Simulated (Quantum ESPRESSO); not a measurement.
A run of Quantum ESPRESSO 7.5:

pw.in

```
&CONTROL
  calculation = 'scf'
  prefix = 'pwscf'
  outdir = './tmp'
  pseudo_dir = './pseudo'
  tprnfor = .true.
  tstress = .true.
  disk_io = 'low'
/
&SYSTEM
  ibrav = 0
  celldm(1) = 8
  nat = 3
  ntyp = 2
  ecutwfc = 45
  ecutrho = 360
  nbnd = 24
  occupations = 'smearing'
  smearing = 'fd'
  degauss = 0.00367493
/
&ELECTRONS
  conv_thr = 6d-10
  electron_maxstep = 120
  mixing_beta = 0.5
/
ATOMIC_SPECIES
Mo    95.9500 mo_pbesol_v1.uspp.F.UPF
N     14.0070 n_pbesol_v1.2.uspp.F.UPF
CELL_PARAMETERS alat
  0.3403352301258   0.1964926367201   1.1815739534031
 -0.3403352301258   0.1964926367201   1.1815739534031
  0.0000000000000  -0.3929852734638   1.1815739534031
ATOMIC_POSITIONS crystal
Mo     0.7571085200    0.7571085200    0.7571085200
Mo     0.2428914800    0.2428914800    0.2428914800
N      0.0000000000    0.0000000000    0.0000000000
K_POINTS automatic
11 11 11 0 0 0
```

Contents of pp_density.in:

```
&INPUTPP
  prefix = 'pwscf'
  outdir = './tmp'
  filplot = 'density.dat'
  plot_num = 0
/
&PLOT
  nfile = 1
  filepp(1) = 'density.dat'
  iflag = 3
  output_format = 6
  fileout = 'density.cube'
/
```

pp_potential.in

```
&INPUTPP
  prefix = 'pwscf'
  outdir = './tmp'
  filplot = 'potential.dat'
  plot_num = 11
/
&PLOT
  nfile = 1
  filepp(1) = 'potential.dat'
  iflag = 3
  output_format = 6
  fileout = 'potential.cube'
/
```

Potentials or basis: GBRV 1.5 PBEsol.

The run is started by

```bash
$ OMP_NUM_THREADS=1 mpirun -n 2 pw.x -nk 2 -in pw.in > pw.out
$ OMP_NUM_THREADS=1 mpirun -n 1 pp.x -in pp_density.in > pp_density.out
$ OMP_NUM_THREADS=1 mpirun -n 1 pp.x -in pp_potential.in > pp_potential.out
```

Hardware: 2 MPI ranks on Arm Neoverse V2 (shared host).

Problem. How long does it take, and how much memory?

Solution. Wall time 100 s on 2 MPI ranks on Arm Neoverse V2, on a shared host, peak memory 0.28 GiB a rank. Counts: scf iterations 10, k pools 2, bands 24, k points 146, g dense 28029.
